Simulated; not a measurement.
Computed with DFT PBE, scalar-relativistic, plane waves, PAW. All cells share a 420 eV cutoff and Γ-centred k meshes spaced about 0.3 Å⁻¹ or finer (0.25 for metals, 2π included). No spin polarisation in the final relaxations.

All energies are static (0 K, no zero-point motion). All come from trial cells, and lower structures may exist.

Task: These unrelaxed guesses for KMgF3 are each relaxed within their symmetry. Order them by the energy at which they end, lowest first.
1.

```xyz
10
Lattice="1.6945 -5.4011 0.0000 1.6945 5.4011 0.0000 0.0000 0.0000 8.2605" Properties=species:S:1:pos:R:3 pbc="T T T"
K     1.6945    2.6681    2.0651
K     1.6945   -2.6681    6.1954
Mg    0.0000    0.0000    0.0000
Mg    0.0000    0.0000    4.1303
F     1.6945   -4.5693    2.0651
F     1.6945    4.5693    6.1954
F     1.6945    1.4691    4.6589
F     1.6945   -1.4691    0.5287
F     1.6945   -1.4691    3.6016
F     1.6945    1.4691    7.7318
```

2.

```xyz
15
Lattice="2.9813 1.7212 7.3663 -2.9813 1.7212 7.3663 0.0000 -3.4425 7.3663" Properties=species:S:1:pos:R:3 pbc="T T T"
K     0.0000    0.0000    0.0000
K     0.0000    0.0000    4.8176
K     0.0000    0.0000   17.2814
Mg    0.0000    0.0000   11.0495
Mg    0.0000    0.0000   13.6571
Mg    0.0000    0.0000    8.4418
F     0.0000    1.6008   12.3091
F    -1.3863   -0.8004   12.3091
F     1.3863   -0.8004   12.3091
F     0.0000   -1.6008    9.7898
F    -1.3863    0.8004    9.7898
F     1.3863    0.8004    9.7898
F     0.0000    1.7212    7.3663
F    -1.4906   -0.8606    7.3663
F     1.4906   -0.8606    7.3663
```

3.

```xyz
5
Lattice="2.4601 1.4203 5.1014 -2.4601 1.4203 5.1014 0.0000 -2.8407 5.1014" Properties=species:S:1:pos:R:3 pbc="T T T"
K     0.0000    0.0000   13.5483
Mg    0.0000    0.0000    4.6389
F    -1.0413    0.6012    8.3215
F     0.0000   -1.2024    8.3215
F     1.0413    0.6012    8.3215
```

4.

```xyz
5
Lattice="4.1805 0.0000 0.0000 0.9252 4.7138 0.0000 1.7015 1.8779 4.8407" Properties=species:S:1:pos:R:3 pbc="T T T"
K     2.9410    0.9389    2.4203
Mg    2.5529    2.3569    0.0000
F     0.7873    1.7663    1.1749
F     6.0199    4.8254    3.6658
F     1.3134    3.2958    2.4203
```

Result: 3 (ends in Pm-3m, cubic perovskite type, 0 meV/atom), 2 (ends in R-3m, 52 meV/atom), 1 (ends in Cmcm, 69 meV/atom), 4 (ends in P2/m, 97 meV/atom).

With atoms moved at random, Pm-3m and Cmcm came back. Without a clear test, and held by symmetry: R-3m and P2/m. The Pm-3m cell has the structure into which a cell as deposited in COD relaxes. Some types were kept out of the candidates beforehand, so the set may lack a known form.

Run times: 9 of the runs behind this (inputs of 5 to 15 atoms; 2 unconverged or failed) lasted 13 s to 5.1 min of wall time each (median 68 s), on one thread of Arm Neoverse N1. Launch command: `dft run input.yaml --threads 1 --pin off --max-ram 2560MiB --backend cpu --events-out ev --progress --plain --runs-dir out`. The hosts were shared with other jobs. The program was a development build.
